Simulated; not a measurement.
This script drives the program through its Python package.

The script, `formation_agclo4.py`:
```python
"""Is AgClO4 bound against its elements, after relaxing cells and atoms."""

from collections import Counter
import warnings

import dft as az
import numpy as np

PHASES = {
    "AgClO4": (
        [[0.0, 3.46, 3.46], [3.46, 0.0, 3.46], [3.46, 3.46, 0.0]],
        [
            ("Ag", [0.5, 0.5, 0.5]),
            ("Cl", [0.0, 0.0, 0.0]),
            ("O", [0.127, 0.127, 0.127]),
            ("O", [0.619, 0.127, 0.127]),
            ("O", [0.127, 0.127, 0.619]),
            ("O", [0.127, 0.619, 0.127]),
        ],
    ),
    "Ag": (
        [[0.0, 2.04275, 2.04275], [2.04275, 0.0, 2.04275], [2.04275, 2.04275, 0.0]],
        [
            ("Ag", [0.0, 0.0, 0.0]),
        ],
    ),
    "Cl": (
        [[3.145, -2.25, 0.0], [3.145, 2.25, 0.0], [0.0, 0.0, 8.21]],
        [
            ("Cl", [0.87, 0.13, 0.1]),
            ("Cl", [0.63, 0.37, 0.6]),
            ("Cl", [0.13, 0.87, 0.9]),
            ("Cl", [0.37, 0.63, 0.4]),
        ],
    ),
    "O2": (
        [[9.0, 0.0, 0.0], [0.0, 9.5, 0.0], [0.0, 0.0, 10.0]],
        [
            ("O", [0.5, 0.5, 0.4385]),
            ("O", [0.5, 0.5, 0.5615]),
        ],
    ),
}


def build(vectors, sites):
    crystal = az.Crystal(lattice=az.Lattice.of(vectors))
    for symbol, position in sites:
        crystal = crystal.atom(symbol, position)
    return crystal

POLARISED = {"O2"}

GASES = {"O2"}


def solve(name, crystal):
    calc = (
        crystal.calculation()
        .functional(az.Functional.R2SCAN)
        .basis(600)  # a bare number is in eV
        .kpoints(spacing=0.27)
        .occupations("cold", width=0.02)
        .stress()  # positive in compression
    )
    if name in POLARISED:
        calc = calc.spin("collinear")
    if name in GASES:
        return calc.kpoints(1, 1, 1).relax(force_tolerance=0.03).run()
    calc = calc.relax(force_tolerance=0.03, cell=True)
    return calc.run()


def counts(outcome):
    return Counter(site.symbol for site in outcome.lattice.sites)

def formation_energy(outcome, mu):
    n = counts(outcome)
    return (outcome.report["energy_sigma0_ev"] - sum(k * mu[element] for element, k in n.items())) / sum(n.values())


def volume_per_atom(outcome):
    return abs(np.linalg.det(outcome.lattice.cell_ang)) / len(outcome.lattice.sites)


def main() -> None:
    warnings.simplefilter("ignore", az.DeckWarning)

    phases = {name: build(*cell) for name, cell in PHASES.items()}
    phases["O2"] = phases["O2"].moments(O=1.0)

    done = {}
    for name, crystal in phases.items():
        done[name] = solve(name, crystal)
        print(f"{name}: {done[name].report['energy_sigma0_ev']:.4f} eV, {len(done[name].lattice.sites)} atoms")

    # chemical potentials of the elements at zero temperature
    references = {"Ag": "Ag", "Cl": "Cl", "O": "O2"}
    mu = {element: done[name].report["energy_sigma0_ev"] / len(done[name].lattice.sites) for element, name in references.items()}

    target = done["AgClO4"]
    heat = formation_energy(target, mu)
    n = counts(target)
    print("cell content:", dict(n), " volume", round(volume_per_atom(target), 3), "A^3/atom")
    print("formation energy", round(heat, 4), "eV/atom,", round(heat * sum(n.values()), 4), "eV per cell")
    print("bound against the elements" if heat < 0 else "unbound against the elements")
    # no correction for the overbinding of the gas molecule is applied


if __name__ == "__main__":
    main()
```

It is started by `python formation_agclo4.py`. How long does it take on 1 thread of Arm Neoverse V1, on a shared host, and how much memory does it need?

It took about 7.6 min, with a peak of 2.2 GiB, for 4 runs of the engine.

```console
$ python formation_agclo4.py
AgClO4: -10950.8249 eV, 6 atoms
Ag: -7603.9320 eV, 1 atoms
Cl: -4334.5027 eV, 4 atoms
O2: -1131.9721 eV, 2 atoms
cell content: {<Element.AG: 'Ag'>: 1, <Element.CL: 'Cl'>: 1, <Element.O: 'O'>: 4}  volume 15.388 A^3/atom
formation energy 0.1129 eV/atom, 0.6771 eV per cell
unbound against the elements
```

Absolute energies stand on the zero of these potentials, so only differences at equal settings mean something. Other magnetic orders than the one started from may lie lower. For the metals among these phases the mesh is modest: differences between phases can be off by up to 40 meV an atom. The program warned that this SCF threshold is loose for forces or stresses. r2SCAN tends to overestimate the moments of itinerant magnets. The cells come from databases of deposited and of computed structures, and not all need be stable phases. The compound is the structure given, not necessarily its lowest; energies are at zero temperature, with no correction for gases. Magnetic phases start from parallel moments and may not end in their lowest magnetic state. A semilocal functional's error on such energies is often 0.05 to 0.1 eV an atom, and 0.1 to 0.3 eV against gases such as O2 or F2. The script silences the warnings on its input, which a real study should read.

(Lines on the test bed's own set-up are left out of the output.)
